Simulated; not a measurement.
# Ba2FeMoO6 (Fm-3m): energies of magnetic orders

One table from this session's results is given with a row withheld; the runs are named, their logs left out.

Computed with an electronic-structure code (DFT PBE, scalar-relativistic, plane waves, PAW, unless a step's input says otherwise).

**The structure to begin with**

The structure is cubic, space group Fm-3m (No. 225). The conventional cell has a = 8.128 Å, b = 8.128 Å, c = 8.128 Å, α = 90.00°, β = 90.00°, γ = 90.00°. Ba (site symmetry -43m) has 12 O at 2.87 Å as nearest neighbours. Fe (site symmetry m-3m) is surrounded by 6 O at 2.10 Å. Mo (site symmetry m-3m) has 6 O at 1.96 Å as nearest neighbours. Around O (site symmetry 4mm) lie 1 Mo at 1.96 Å and 1 Fe at 2.10 Å.

Coordinates:

```
Ba Fe Mo O
1.0
     0.00000    4.06376    4.06376
     4.06376    0.00000    4.06376
     4.06376    4.06376    0.00000
Ba Fe Mo O
2 1 1 6
Direct
  0.25000 0.25000 0.25000
  0.75000 0.75000 0.75000
  0.50000 0.50000 0.50000
  0.00000 0.00000 0.00000
  0.75889 0.24111 0.24111
  0.24111 0.75889 0.24111
  0.24111 0.75889 0.75889
  0.75889 0.24111 0.75889
  0.24111 0.24111 0.75889
  0.75889 0.75889 0.24111
```

An earlier run at PBE left this cell at 13.422 Å³/atom and 0.01 GPa (6×6×6 mesh).

The first run:

File input.yaml:

```yaml
crystal:
  lattice:
    - [0.0, 4.0637570602, -4.0637570602]
    - [0.0, 4.0637570602, 4.0637570602]
    - [8.1275141204, 0.0, 0.0]
  atoms:
    - { symbol: Ba, position: [0.0, 0.5, 0.25] }
    - { symbol: Ba, position: [0.0, 1.5, 0.75] }
    - { symbol: Fe, position: [0.0, 1.0, 0.5], spin: 4.0 }
    - { symbol: Mo, position: [0.0, 0.0, 0.0] }
    - { symbol: O, position: [0.0, 1.0, 0.2411061925] }
    - { symbol: O, position: [-0.2588938075, 0.7411061925, 0.5] }
    - { symbol: O, position: [0.0, 1.0, 0.7588938075] }
    - { symbol: O, position: [0.2588938075, 1.2588938075, 0.5] }
    - { symbol: O, position: [0.2588938075, 0.7411061925, 0.5] }
    - { symbol: O, position: [-0.2588938075, 1.2588938075, 0.5] }
    - { symbol: Ba, position: [0.5, 1.0, 0.75] }
    - { symbol: Ba, position: [0.5, 2.0, 1.25] }
    - { symbol: Fe, position: [0.5, 1.5, 1.0], spin: 4.0 }
    - { symbol: Mo, position: [0.5, 0.5, 0.5] }
    - { symbol: O, position: [0.5, 1.5, 0.7411061925] }
    - { symbol: O, position: [0.2411061925, 1.2411061925, 1.0] }
    - { symbol: O, position: [0.5, 1.5, 1.2588938075] }
    - { symbol: O, position: [0.7588938075, 1.7588938075, 1.0] }
    - { symbol: O, position: [0.7588938075, 1.2411061925, 1.0] }
    - { symbol: O, position: [0.2411061925, 1.7588938075, 1.0] }
basis:
  ecutwfc: 420
  ecutrho_ratio: 4
kpoints:
  mp_grid: { grid: [4, 4, 4] }
hamiltonian:
  xc: pbe
scf:
  occupations: { method: gaussian, width: 0.05 }
  lower_state_search: "off"
output:
  forces: true
  stress: true
  eigenvalues: true
  populations: true
magnetization:
  spin_polarized: true
```

On the command line:

```sh
dft run input.yaml --threads 4 --pin off --max-ram 10240MiB --backend cpu --events-out ev --progress --plain --runs-dir out
```

Among the steps run: Ferromagnetic, larger cell; Antiferromagnetic, propagation vector (1, 0, 0); Antiferromagnetic, propagation vector (1/2, 1/2, -1/2); No spin polarisation.

One table of the session follows, with a row left open; its other results are not shown here.

It belongs to the step «The orders side by side». 

| order | above the lowest (meV/atom) | largest moment (μB) | pressure (GPa) |
| --- | --- | --- | --- |
| ferromagnetic | 0.0 | 3.55 | 0.0 |
| antiferromagnetic, propagation vector (1, 0, 0) | ? | ? | ? |
| antiferromagnetic, propagation vector (1/2, 1/2, -1/2) | 8.4 | 3.52 | 0.1 |
| no spin polarisation | 104.4 | 0.00 | -6.2 |

Estimate the missing values for antiferromagnetic, propagation vector (1, 0, 0).

The run gave: above the lowest (meV/atom): 14.0; largest moment (μB): 3.55; pressure (GPa): 0.3. In the column «above the lowest (meV/atom)» it lies between antiferromagnetic, propagation vector (1/2, 1/2, -1/2) (8.4) and no spin polarisation (104.4).

The first row is the run of the earlier session that started with parallel moments (-2474.8250 eV/atom).

Caveats from the session: Only these orders were tried, at zero temperature; the one found in experiment may not be among them.

Wall-clock times, where recorded: PBE single point (5 runs, 10 to 20 atoms), 4 to 69 s each; PBE cell relaxation (10 atoms), 83 s. They ran on 4 threads of AMD EPYC (Zen 3). The times give a sense of scale, and aren't a controlled comparison. The hosts were shared, and the program was a development build.
